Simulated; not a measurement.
**Electric field gradients in CaI2**

```
Ca I
1.0
     4.52897    0.00000    0.00000
    -2.26448    3.92220    0.00000
     0.00000    0.00000    7.20983
Ca I
1 2
Direct
  0.00000 0.00000 0.00000
  0.33333 0.66667 0.24430
  0.66667 0.33333 0.75570
```

Atoms are numbered in the order listed.

The cell is the one relaxed in the Materials Project (mp-30031), not relaxed further here; entries there can be hypothetical.

All numbers are computed: DFT, r2SCAN, all-electron PAW with datasets made for the crystal, scalar-relativistic; DFT, r2SCAN, PAW with the program's default frozen-core files, scalar-relativistic.

For the crystal-made all-electron datasets (AE datasets): a Γ-centred 6×6×4 k mesh, Fermi–Dirac smearing of 0.01 eV, cutoff 260 eV (chosen by the program for this cell), no spin polarisation. PAW takes a cutoff of 500 eV at this cell (files made with PBE, cores remade for this functional). The runs share mesh, smearing and spin set-up.

No spin–orbit coupling: at heavy atoms the gradients can be off by tens of per cent for that reason.

Vzz is the principal value of largest size of the traceless field-gradient tensor, in 10²¹ V/m², and η = (Vxx − Vyy)/Vzz with |Vzz| ≥ |Vyy| ≥ |Vxx|.

```
site  site symmetry  Vzz (η), AE datasets      Vzz (η), PAW
 Ca1           -3m.       0.29 (η = 0.00)   0.30 (η = 0.00)
  I2            3m.      -2.60 (η = 0.00)  -2.60 (η = 0.00)
```

The Cartesian tensor at I2 from AE datasets, in 10²¹ V/m²:

```
 1.30  0.00  0.00
 0.00  1.30  0.00
 0.00  0.00 -2.60
```

Task: Taking Q(I-127) = -0.696 b, what quadrupole coupling constant follows at I2 from AE datasets?

Result: Cq = eQVzz/h = 24.180 MHz × -0.696 × (-2.60) = 43.8 MHz.

Cost: of two timed runs behind this (inputs of 3 atoms), the shorter needed 36 s of wall time and the longer 56 s, on one thread (processor not recorded). Launch command: `dft run input.yaml --threads 1 --pin off --max-ram 3072MiB --backend cpu --events-out ev --progress --plain --runs-dir out`. The program was a development build.
